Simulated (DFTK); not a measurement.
The system is ScF3.

```
Sc F
1.0
     4.01245    0.00000    0.00000
     0.00000    4.01245    0.00000
     0.00000    0.00000    4.01245
Sc F
1 3
Direct
  0.00000 0.00000 0.00000
  0.00000 0.00000 0.50000
  0.00000 0.50000 0.00000
  0.50000 0.00000 0.00000
```

Base run:

| Item | Value |
| --- | --- |
| Program | DFTK 0.8.2 |
| Functional | BJ06 |
| Potentials or basis | SG15 1.2 (PBE) |
| Cutoff | 1225 eV |
| k mesh | 4 × 4 × 4 |
| Occupations | fermi-dirac, width 0.05 eV |
| Spin | no spin polarisation |

Its results: band gap on the k mesh 6.83 eV, indirect (least direct gap 7.33 eV).

Question: The run is repeated on the same cell with these changes: functional from BJ06 to TASK. What comes out?

Answer: Band gap on the k mesh 8.19 eV, indirect (least direct gap 8.70 eV).

Caveats: the program warned that the kinetic-energy density falls under its von Weizsäcker bound, which can give unphysical results; the program leaves the constant c of mgga_x_tb09 at 1, so the potential is Becke-Johnson's (BJ06) and not Tran and Blaha's, with levels but no total energy (some runs).

Cost: of two timed runs behind this (inputs of 4 atoms), the shorter took 3.4 min of wall time and the longer 5.3 min, on one thread of Intel Xeon 6975P-C (Granite Rapids). Of these: TASK band structure, 5.3 min. Launch command: `julia --threads=1 run.jl`. The hosts were shared with other jobs.
